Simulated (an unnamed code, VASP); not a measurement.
Two plane-wave programs on TaS

INCAR

```
ALGO     = Normal         # electronic algorithm
EDIFF    = 1E-7           # SCF threshold, eV
EDIFFG   = -0.02          # ionic threshold
ENCUT    = 600            # plane-wave cutoff, eV
GGA      = PE             # functional
IBRION   = 2              # ionic algorithm
ISIF     = 3              # what is computed and relaxed
ISMEAR   = -1             # smearing method
LASPH    = True           # aspherical terms in the spheres
LCHARG   = False          # write CHGCAR
LREAL    = False          # projectors in reciprocal space
LWAVE    = False          # write WAVECAR
NELM     = 60             # most SCF steps
NSW      = 40             # ionic steps
PREC     = Accurate       # precision mode
SIGMA    = 0.05           # smearing width, eV
```

Contents of KPOINTS:

```
k-points
0
Gamma
  9 9 8
```

Contents of POSCAR:

```
TaS
1.0
    3.2808899246      0.0000000000      0.0000000000
   -1.6404449623      2.8413340218      0.0000000000
    0.0000000000      0.0000000000      3.3327070000
Ta S
1 1
Direct
    0.6666666667      0.3333333333      0.0000000000
    0.0000000000      0.0000000000      0.5000000000
```

input.yaml

```yaml
crystal:
  lattice:
    - [3.2808899246, 0.0, 0.0]
    - [-1.6404449623, 2.8413340218, 0.0]
    - [0.0, 0.0, 3.332707]
  atoms:
    - { symbol: Ta, position: [0.6666666667, 0.3333333333, 0.0] }
    - { symbol: S, position: [0.0, 0.0, 0.5] }
hamiltonian:
  xc: pbe
  pseudopotentials: { kind: paw }
kpoints:
  mp_grid: { grid: [9, 9, 8] }
scf:
  occupations: { method: fermi_dirac, width: 0.05 }
output:
  forces: true
  stress: true
  eigenvalues: true
relax:
  f_tol: 0.01
  max_steps: 40
  cell: { stress_tol: 0.05 }
```

The cell comes from a database or a generator and needn't be the stable form of this composition.

Alike in both runs: task relaxation of cell and atoms; functional PBE; k mesh 9 × 9 × 8; occupations fermi-dirac, width 0.05 eV; no spin polarisation.

|  | VASP | unnamed code |
| --- | --- | --- |
| version | VASP 6.6.1 | unnamed code |
| potentials or method | VASP PAW PBE potentials, release 64 (Ta_pv, S) | unnamed-code PAW |
| plane-wave cutoff (eV) | 600 | 420 |
| valence electrons in the cell | 17 | 19 |

The unnamed code gave:

```
gap on the k mesh at the Fermi level, each at its own relaxed structure (eV) : none
relaxed volume (Å³/atom)                                                     : 15.50
relaxed cell length with the largest relative difference (Å)                 : 3.339
```

Question: What did VASP give for the same quantities?

Answer: gap on the k mesh at the Fermi level, each at its own relaxed structure (eV): none; relaxed volume (Å³/atom): 15.52; relaxed cell length with the largest relative difference (Å): 3.341.

A gap of «none» marks a metal or a gap that the smearing closes. The two sets of potentials don't hold the same shells in valence.

Caveats: the plane-wave basis is chosen anew once the cell has moved, so the energies of steps on either side of that aren't comparable (unnamed code). Spin-orbit coupling is left out, which matters for the levels of Ta.

Run times:

|  | VASP | unnamed code |
| --- | --- | --- |
| wall time | not given | 8.4 s |
| run on | 1 core | 2 threads |
| processor | Intel Xeon 6975P-C (Granite Rapids) | Arm Neoverse V1 |
| launch command | `mpirun -np 1 vasp_std > vasp.out` | `dft run input.yaml --threads 2 --pin off --max-ram 5632MiB --backend cpu --events-out ev --progress --plain --runs-dir out` |

Each time is that of a single run on a host shared with other jobs, which can slow it. The unnamed code's time covers its whole relaxation, of 4 steps. The unnamed code was a development build.
